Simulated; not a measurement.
# 1 layer of MoSe2: gaps at several levels of theory

Take 1 layer of MoSe2 out of the relaxed bulk and relax. Aim: the gap, band edges and levels at named points of 1 layer of MoSe2.

Program: an electronic-structure code. Level of theory: DFT PBE+D3(BJ), scalar-relativistic, plane waves, PAW. These are calculated values, not measurements.

That is the level of the relaxation; later steps name their own.

3 further runs of the same task are left out: 3 set aside as unsound or not needed.

## 1. The structure to begin with

The structure is hexagonal, space group P6_3/mmc (No. 194). Conventional cell: a = 3.277 Å, b = 3.277 Å, c = 12.727 Å, α = 90.00°, β = 90.00°, γ = 120.00°. Mo (site symmetry -6m2) is surrounded by 6 Se at 2.53 Å. Se (site symmetry 3m) is surrounded by 3 Mo at 2.53 Å.

Structure file:

```xyz
6
Lattice="3.2771 0.0000 0.0000 -1.6386 2.8381 0.0000 0.0000 0.0000 12.7272" Properties=species:S:1:pos:R:3 pbc="T T T"
Mo    1.6386    0.9460    9.5454
Mo    0.0000    1.8921    3.1818
Se    0.0000    1.8921   11.2194
Se    1.6386    0.9460    4.8558
Se    0.0000    1.8921    7.8714
Se    1.6386    0.9460    1.5078
```

It goes back to an entry of the Materials Project.

It is the result of an earlier relaxation at this level (volume 19.73 Å³/atom; gap on the mesh: 0.85 eV).

## 2. The sheet

The sheet was cut and relaxed in an earlier session:

```xyz
3
Lattice="3.2825 0.0000 0.0000 -1.6412 2.8427 0.0000 0.0000 0.0000 32.6960" Properties=species:S:1:pos:R:3 pbc="T T T"
Se    0.0000    1.8951   14.6730
Mo    1.6412    0.9476   16.3480
Se    0.0000    1.8951   18.0229
```

## 3. Energy of exfoliation

Sheet less bulk: 109.9 meV/atom, which over the bulk's in-plane cell is 35.4 meV/Å².

## 4. Band edges over the whole zone

File input.yaml:

```yaml
crystal:
  lattice:
    - [3.2824572724, 0.0, 0.0]
    - [-1.6412286362, 2.8426913848, 0.0]
    - [0.0, 0.0, 32.695965765]
  atoms:
    - { symbol: Se, position: [0.3333333333, 0.6666666667, 0.4487723101] }
    - { symbol: Mo, position: [0.6666666667, 0.3333333333, 0.5] }
    - { symbol: Se, position: [0.3333333333, 0.6666666667, 0.5512276899] }
  periodic: [true, true, false]
basis:
  ecutwfc: 420
kpoints:
  mp_grid: { grid: [9, 9, 1] }
  band_path: { path: [VBM, CBM], npoints: 2 }
hamiltonian:
  xc: pbe
  dispersion: d3bj
scf:
  occupations: { method: gaussian, width: 0.02 }
output:
  forces: true
  stress: true
  eigenvalues: true
```

Started as:

```sh
$ dft run input.yaml --threads 2 --pin off --max-ram 5120MiB --backend cpu --events-out ev --progress --plain --runs-dir out
```

Standard output (excerpt; [...] marks lines left out):

```text
Warning: RAYON_NUM_THREADS=2 ignored (pool sized by the plan → 2); use --threads N
[...]
Pseudopotentials: kind: paw
Pseudopotential: Se, paw, valence charge 16, recommended cutoff 420 eV (normal), Se.paw
Pseudopotential: Mo, paw, valence charge 14, recommended cutoff 420 eV (normal), Mo.paw
Functional definition: PBE
[...]
Crystal: 3 atoms, lattice volume = 305.086 Å³
Basis set: ecut = 420 eV, 6073 PW (Γ), exchange–correlation on 48×48×450 points (8 copies of the dense FFT grid, shifted against one another)
Bands: 28, of which v1, the nominal top of the filled ones, is band 23 counted from 1 (22 counted from 0)
Symmetry: 12 space group operations
Space group: P-6m2 (ITA 187), of the structure as read, at distance tolerance 6.7e-5 Å
[...]
NSCF: frozen V_eff on 7 k-points
NSCF: frozen V_eff on 4 k-points
NSCF: frozen V_eff on 4 k-points
NSCF: frozen V_eff on 4 k-points
NSCF: frozen V_eff on 3 k-points
NSCF: frozen V_eff on 1 k-points
NSCF: frozen V_eff on 3 k-points
SCF converged after 7 iterations
Free energy (F): -15897.257080 eV
[...]
E sigma→0 (E₀):  -15897.257080 eV
Fermi energy:    -4.500488 eV
[...]
--- Forces (eV/Å), atoms counted from 1 ---
  atom   1  Se     0.00000000     0.00000000    -0.00051836
  atom   2  Mo     0.00000000    -0.00000000     0.00000000
  atom   3  Se     0.00000000     0.00000000     0.00051836
[...]
--- 2D stress c σ (N/m, compression-positive) ---
       -0.006475      -0.000000       0.000000
        0.000000      -0.006475       0.000000
        0.000000       0.000000       0.000000
  P = ½ c Tr σ = -0.0065 N/m
--- Band table (eV; the first three rows and the last of 12) ---
[...]
```

Run time: 11 s. Hardware: 2 threads of Arm Neoverse V1, shared host; peak memory 0.51 GiB.

## 5. Levels with PBE+D3(BJ)

File input.yaml:

```yaml
crystal:
  lattice:
    - [3.2824572724, 0.0, 0.0]
    - [-1.6412286362, 2.8426913848, 0.0]
    - [0.0, 0.0, 32.695965765]
  atoms:
    - { symbol: Se, position: [0.3333333333, 0.6666666667, 0.4487723101] }
    - { symbol: Mo, position: [0.6666666667, 0.3333333333, 0.5] }
    - { symbol: Se, position: [0.3333333333, 0.6666666667, 0.5512276899] }
  periodic: [true, true, false]
basis:
  ecutwfc: 420
kpoints:
  mp_grid: { grid: [9, 9, 1] }
  band_path:
    path:
      - [0.0, 0.0, 0.0]
      - [0.05, 0.0, 0.0]
      - [0.1, 0.0, 0.0]
      - [0.15, 0.0, 0.0]
      - [0.2, 0.0, 0.0]
      - [0.25, 0.0, 0.0]
      - [0.3, 0.0, 0.0]
      - [0.35, 0.0, 0.0]
      - [0.4, 0.0, 0.0]
      - [0.45, 0.0, 0.0]
      - [0.5, 0.0, 0.0]
      - [0.4833333333, 0.0333333333, 0.0]
      - [0.4666666667, 0.0666666667, 0.0]
      - [0.45, 0.1, 0.0]
      - [0.4333333333, 0.1333333333, 0.0]
      - [0.4166666667, 0.1666666667, 0.0]
      - [0.4, 0.2, 0.0]
      - [0.3833333333, 0.2333333333, 0.0]
      - [0.3666666667, 0.2666666667, 0.0]
      - [0.35, 0.3, 0.0]
      - [0.3333333333, 0.3333333333, 0.0]
      - [0.3, 0.3, 0.0]
      - [0.2666666667, 0.2666666667, 0.0]
      - [0.2333333333, 0.2333333333, 0.0]
      - [0.2, 0.2, 0.0]
      - [0.1666666667, 0.1666666667, 0.0]
      - [0.1333333333, 0.1333333333, 0.0]
      - [0.1, 0.1, 0.0]
      - [0.0666666667, 0.0666666667, 0.0]
      - [0.0333333333, 0.0333333333, 0.0]
    npoints: 1
hamiltonian:
  xc: pbe
  dispersion: d3bj
scf:
  occupations: { method: gaussian, width: 0.02 }
  n_extra_bands: 6
output:
  forces: true
  stress: true
  eigenvalues: true
  write_density: true
  write_potential: true
  elf: true
  volumetric_format: npy
```

Started as:

```sh
$ dft run input.yaml --threads 2 --pin off --max-ram 5120MiB --backend cpu --events-out ev --progress --plain --runs-dir out
```

Standard output:

```text
Warning: RAYON_NUM_THREADS=2 ignored (pool sized by the plan → 2); use --threads N
scf.n_extra_bands = 6 over 23 filled bands (N_el = 46.0): the run solves 29 bands
Engine: dft, aarch64-unknown-linux-gnu
[... 4 set-up lines as earlier in the session ...]
  parameter kappa = 0.804
  parameter beta = 0.06672455060314922
  exchange = pbe_x(kappa = kappa, mu = beta*pi^2/3)
  correlation = pbe_c(beta = beta)
Crystal: 3 atoms, lattice volume = 305.086 Å³
Basis set: ecut = 420 eV, 6073 PW (Γ), exchange–correlation on 48×48×450 points (8 copies of the dense FFT grid, shifted against one another)
Bands: 29, of which v1, the nominal top of the filled ones, is band 23 counted from 1 (22 counted from 0)
[... 2 set-up lines as earlier in the session ...]
k-points: 12 of 81 (time reversal used)
Non-local potential: Se, projectors of the file, l = 0: 2, l = 1: 2, l = 2: 3, l = 3: 1
Non-local potential: Mo, projectors of the file, l = 0: 3, l = 1: 2, l = 2: 2, l = 3: 1
PAW form: soft (Blöchl's): semilocal exchange-correlation on the pseudo side does not see the compensation charge
PAW one-centre angular grid: Se, 590 points (default); XC on 64 Gauss nodes
PAW one-centre angular grid: Mo, 590 points (default); XC on 64 Gauss nodes
Initial density: superposition of atomic densities (neutral atoms: chi_scale 0, normalization atom), corrected by the library's trained network
Initial wavefunctions: pseudopotential atomic-orbital guess
Functional: x = pbe(κ = 0.804, μ = 0.2195149727645171), c = pbe(β = 0.06672455060314922)
SCF iter   1: F=—  HF=-15897.253980 eV  |F-HF|=—  |Δ(HF+E_count)|=         —  Δρ=2.23e-3  dr2=4.91e-3  ethr=1.77e-3  ⟨swp⟩=15.8  Hψ=2449  notcnv=0
preconditioner: auto → Resta (q_TF=auto, 1.990 Å⁻¹)  ε∞=2.0  [insulator: Δε(μ)=1.566 eV  Ē_g=8.959 eV  σ=0.020 eV  W_gap=1.00  n_scr=20 (ndim 8)  ℏωp=9.0 eV  f_vac=0.781  D(μ)=0.00/eV (n_scr^D=0)  ε∞_Penn≈2.0  vacuum switching on, ρ_ref=5.8e-3 e/Å³]
SCF iter   2: F=—  HF=-15897.255091 eV  |F-HF|=—  |Δ(HF+E_count)|=   1.11e-3  Δρ=1.30e-3  dr2=3.77e-3  ethr=1.07e-5  ⟨swp⟩=4.1  Hψ=1032  notcnv=0  defer=23
SCF iter   3: F=—  HF=-15897.257133 eV  |F-HF|=—  |Δ(HF+E_count)|=   2.04e-3  Δρ=9.80e-4  dr2=5.56e-3  ethr=8.20e-6  ⟨swp⟩=2.8  Hψ=503  notcnv=0  defer=23
SCF iter   4: F=—  HF=-15897.257218 eV  |F-HF|=—  |Δ(HF+E_count)|=   8.45e-5  Δρ=7.69e-5  dr2=1.40e-5  ethr=8.20e-6  ⟨swp⟩=2.8  Hψ=502  notcnv=0  defer=23
SCF iter   5: F=—  HF=-15897.257078 eV  |F-HF|=—  |Δ(HF+E_count)|=   1.40e-4  Δρ=2.88e-5  dr2=1.61e-6  ethr=3.05e-8  ⟨swp⟩=3.9  Hψ=756  notcnv=0  defer=23
SCF iter   6: F=—  HF=-15897.257079 eV  |F-HF|=—  |Δ(HF+E_count)|=   1.01e-6  Δρ=9.32e-6  dr2=1.81e-7  ethr=3.50e-9  ⟨swp⟩=3.8  Hψ=766  notcnv=0  defer=23
SCF iter   7: F=-15897.257080 eV  HF=-15897.257080 eV  |F-HF|=1.28e-7  |Δ(HF+E_count)|=   4.25e-7  Δρ=2.35e-6  dr2=1.34e-8  ethr=2.17e-10  ⟨swp⟩=25.9  Hψ=3481  notcnv=0
SCF 1 converged in 7 iterations: F = -15897.257080 eV  dr2 = 1.34e-8
NSCF: frozen V_eff on 30 k-points
WARN: The input density's exchange-correlation potential varies sharply where the density is thin. Do not read a vacuum level from v_tot or v_xc, or from such a field of the output density. On a cell that repeats whose density bears no net charge and no dipole along the vacuum's axis use v_es (v_loc + v_h of the components); under efield.dipole_correction with no amplitude use v_es + v_field, which holds any external_charges[].barrier, or the levels of the report's work_function block, which leave it out; under a non-zero efield.amplitude the vacuum is tilted and has no level; on a cell that repeats and bears such a dipole with no correction it is tilted too, and efield.dipole_correction with no amplitude gives each side of its ramp a level where efield: is served; in a cell that repeats whose density bears a net charge (total_charge, or a fill off its count) it is curved and has none; of a slab under crystal.periodic whose density bears no net charge use v_es, which has a level on each side, short of where the two are joined; of another it falls or rises all the way out and has none; of a slab beside external_charges read slab_vacuum_level instead, which it has where they leave it neutral. The grid or the basis barely resolves most such structure, and the values can differ between equally converged runs; as a rule a tighter scf.convergence.dr2_threshold does not remove it. Where the density itself ripples (under the LDA too) a higher basis.ecutwfc lessens it. The files hold the spikes' plane waves up to the density's cutoff. Files: v_tot and the like, and their columns of v_z.tsv (output.write_potential); v_xc and the like, and their columns of v_comp_z.tsv (output.write_potential_components); where files of the output density stand in their place, no point of their own thin density is over the threshold below, and this is of outcome.potential() and, of a run that writes arrays (npy), the arrays of these names. Measured: with its Gaussian average of σ = 0.25 Å subtracted twice, the exchange-correlation potential is over 0.1 eV at 4 of the grid points where the equally averaged density (valence and model cores) is under 1e-3 e/Å³, and 0.142 eV at the most among them, at an averaged density of 1.0e-7 e/Å³. See output.write_potential in the manual, Limitations
SCF converged after 7 iterations
Free energy (F): -15897.257080 eV
Harris-Foulkes:  -15897.257080 eV  (|F-HF|=1.28e-7)
Internal energy: -15897.257080 eV  (E = F + TS)
E sigma→0 (E₀):  -15897.257080 eV
Fermi energy:    -4.500718 eV
--- Per-component energies (eV) ---
  E_band       = -1610.633807
  E_kinetic    = 679.441683
  E_local      = -138287.382228  (includes V_loc(G=0)·N_el)
  E_nonlocal   = -1047.977807
  E_hartree    = 68589.141729
  E_xc         = -392.756182
  E_vxc        = -426.516229  (∫ρ·V_xc dr)
  E_paw        = -7024.142871  (= ΣΔE_a)
  E_vpaw       = 293.524312  (= ΣTr[D̂ρ^β])
  E_aug_tail   = -0.001141  (compensation charges beyond the density's cutoff)
  E_ewald      = 61587.461392
  E_disp       = -1.041655  (pairwise vdW)
  E_smearing   = -0.000000  (= −TS)
  E_closure    = -0.000000  (closes the sum)
  Σ components = -15897.257080   (vs F -15897.257080, Δ=0.00e0)
--- Forces (eV/Å), atoms counted from 1 ---
  atom   1  Se     0.00000000     0.00000000    -0.00052657
  atom   2  Mo    -0.00000000    -0.00000000     0.00000000
  atom   3  Se     0.00000000     0.00000000     0.00052657
  max |Σ_I F_I| component: 3.70e-17 eV/Å
--- 2D stress c σ (N/m, compression-positive) ---
       -0.006421       0.000000       0.000000
       -0.000000      -0.006421       0.000000
        0.000000       0.000000       0.000000
  P = ½ c Tr σ = -0.0064 N/m
--- Band table (eV; the first three rows and the last of 12) ---
  k-point 0: bands = ["-66.0921", "-52.6699", "-52.6699", "-52.6696", "-52.6696", "-52.6285", "-52.6285", "-52.6275", "-52.6275", "-52.6126", "-52.6106", "-40.2562", "-40.0562", "-40.0562", "-19.5668", "-18.5676", "-10.7571", "-7.3779", "-7.3779", "-7.2216", "-6.3816", "-6.3816", "-5.6399", "-2.3561", "-2.3561", "-2.1285", "-2.1285", "-0.6361", "-0.3775"]
  k-point 1: bands = ["-66.0893", "-52.6698", "-52.6696", "-52.6694", "-52.6690", "-52.6285", "-52.6285", "-52.6278", "-52.6276", "-52.6123", "-52.6103", "-40.2492", "-40.0885", "-40.0635", "-19.3961", "-18.4727", "-10.5490", "-7.8062", "-7.6532", "-7.2064", "-6.6518", "-6.2432", "-5.6884", "-2.8056", "-2.7729", "-2.3791", "-2.1143", "-0.2966", "-0.1384"]
  k-point 2: bands = ["-66.0820", "-52.6697", "-52.6696", "-52.6680", "-52.6677", "-52.6287", "-52.6286", "-52.6285", "-52.6277", "-52.6117", "-52.6096", "-40.2314", "-40.1693", "-40.0820", "-18.9263", "-18.2126", "-10.0754", "-8.7249", "-8.4512", "-7.2083", "-6.7569", "-6.5435", "-6.0055", "-3.4429", "-2.8755", "-2.8262", "-1.6709", "0.3409", "0.5323"]
  k-point 11: bands = ["-66.0646", "-52.6678", "-52.6670", "-52.6668", "-52.6667", "-52.6301", "-52.6294", "-52.6287", "-52.6281", "-52.6103", "-52.6080", "-40.2604", "-40.2270", "-40.1885", "-17.4670", "-17.4009", "-10.3745", "-9.8594", "-9.3016", "-8.6873", "-8.2810", "-7.4657", "-5.2779", "-3.7235", "-2.7400", "-2.1538", "-0.8095", "1.3432", "1.5386"]
```

Run time: 12 s. Hardware: 2 threads of Arm Neoverse V1, shared host; peak memory 0.55 GiB.

Levels at named points, in eV from the top of the last band filled by count:

```tsv
point	band 21	band 22	band 23	band 24	band 25	band 26
Γ	-1.10	-1.10	-0.36	2.92	2.92	3.15
M	-1.97	-0.73	-0.60	1.97	2.36	3.56
K	-3.00	-2.19	0.00	1.55	2.54	3.12
```

## 6. Band edges over the whole zone

File input.yaml:

```yaml
crystal:
  lattice:
    - [3.2824572724, 0.0, 0.0]
    - [-1.6412286362, 2.8426913848, 0.0]
    - [0.0, 0.0, 32.695965765]
  atoms:
    - { symbol: Se, position: [0.3333333333, 0.6666666667, 0.4487723101] }
    - { symbol: Mo, position: [0.6666666667, 0.3333333333, 0.5] }
    - { symbol: Se, position: [0.3333333333, 0.6666666667, 0.5512276899] }
  periodic: [true, true, false]
basis:
  ecutwfc: 420
kpoints:
  mp_grid: { grid: [9, 9, 1] }
  band_path: { path: [VBM, CBM], npoints: 2 }
hamiltonian:
  xc: pbe
  dispersion: d3bj
scf:
  occupations: { method: gaussian, width: 0.02 }
output:
  forces: false
  stress: false
  eigenvalues: true
checkpoint:
  read: start.run
  write: ck
  compress: false
  write_wavefunctions: false
  write_every: 100000
```

Started as:

```sh
$ dft run input.yaml --threads 2 --pin off --max-ram 5120MiB --backend cpu --events-out ev --progress --plain --runs-dir out
```

Standard output (excerpt; [...] marks lines left out):

```text
Warning: checkpoint.read: basis.xc_grid differs: saved 2, current 1 (points along each axis for each point of the dense box; where the key is left out runs that use forces, runs that use the stress, dielectric runs by a finite field, finite-displacement phonons, runs of [...]
Warning: RAYON_NUM_THREADS=2 ignored (pool sized by the plan → 2); use --threads N
[...]
[... 4 set-up lines as earlier in the session ...]
[...]
SCF iter   2: F=-15897.257089 eV  HF=-15897.257089 eV  |F-HF|=1.32e-8  |Δ(HF+E_count)|=   4.48e-7  Δρ=1.66e-6  dr2=1.05e-8  ethr=3.18e-11  ⟨swp⟩=11.2  Hψ=1698  notcnv=0
[...]
NSCF: frozen V_eff on 7 k-points
NSCF: frozen V_eff on 7 k-points
NSCF: frozen V_eff on 4 k-points
NSCF: frozen V_eff on 4 k-points
NSCF: frozen V_eff on 4 k-points
NSCF: frozen V_eff on 3 k-points
NSCF: frozen V_eff on 1 k-points
NSCF: frozen V_eff on 3 k-points
SCF converged after 2 iterations
Free energy (F): -15897.257089 eV
[...]
E sigma→0 (E₀):  -15897.257089 eV
Fermi energy:    -4.500650 eV
[...]
--- Band table (eV; the first three rows and the last of 12) ---
[...]
```

It took 9.9 s on 2 threads of Arm Neoverse V1, shared host; peak memory 0.47 GiB.

start.run is the saved state of the run that this one goes on from.

## 7. Points around the edges, for the masses

input.yaml: that of step 6 with these lines changed.

```diff
@@ -14,3 +14,2 @@
   mp_grid: { grid: [9, 9, 1] }
-  band_path: { path: [VBM, CBM], npoints: 2 }
 hamiltonian:
@@ -24,2 +23,19 @@
   eigenvalues: true
+  eigenstates:
+    kpoints:
+      - [0.333333, 0.333333, 0.0]
+      - [0.343781386, 0.328108807, 0.0]
+      - [0.322884614, 0.338557193, 0.0]
+      - [0.333333, 0.342381568, 0.0]
+      - [0.333333, 0.324284432, 0.0]
+      - [0.340721125, 0.336037241, 0.0]
+      - [0.325944875, 0.330628759, 0.0]
+      - [0.333333, 0.333333, 0.0]
+      - [0.343781386, 0.328108807, 0.0]
+      - [0.322884614, 0.338557193, 0.0]
+      - [0.333333, 0.342381568, 0.0]
+      - [0.333333, 0.324284432, 0.0]
+      - [0.340721125, 0.336037241, 0.0]
+      - [0.325944875, 0.330628759, 0.0]
+    e_range: [-3.054352, 3.054352]
 checkpoint:
```

Started as:

```sh
$ dft run input.yaml --threads 2 --pin off --max-ram 5120MiB --backend cpu --events-out ev --progress --plain --runs-dir out
```

Standard output (excerpt; [...] marks lines left out):

```text
Warning: checkpoint.read: basis.xc_grid differs: saved 2, current 1 (points along each axis for each point of the dense box; where the key is left out runs that use forces, runs that use the stress, dielectric runs by a finite field, finite-displacement phonons, runs of [...]
Warning: RAYON_NUM_THREADS=2 ignored (pool sized by the plan → 2); use --threads N
[...]
[... 4 set-up lines as earlier in the session ...]
[...]
[... 2 set-up lines as earlier in the session ...]
k-points: 12 of 81 (time reversal used)
[...]
SCF iter   1: F=—  HF=-15897.257088 eV  |F-HF|=—  |Δ(HF+E_count)|=         —  Δρ=2.28e-6  dr2=1.46e-8  ethr=1.43e-7  ⟨swp⟩=6.9  Hψ=3870  notcnv=0
[...]
SCF iter   2: F=-15897.257089 eV  HF=-15897.257089 eV  |F-HF|=1.32e-8  |Δ(HF+E_count)|=   4.48e-7  Δρ=1.66e-6  dr2=1.05e-8  ethr=3.18e-11  ⟨swp⟩=11.2  Hψ=1698  notcnv=0
[...]
NSCF: frozen V_eff on 14 k-points
SCF converged after 2 iterations
Free energy (F): -15897.257089 eV
[...]
E sigma→0 (E₀):  -15897.257089 eV
Fermi energy:    -4.500650 eV
[...]
--- Band table (eV; the first three rows and the last of 12) ---
[...]
```

Run time: 9.4 s. Hardware: 2 threads of Arm Neoverse V1, shared host; peak memory 0.47 GiB.

[end of part 1 of 3]
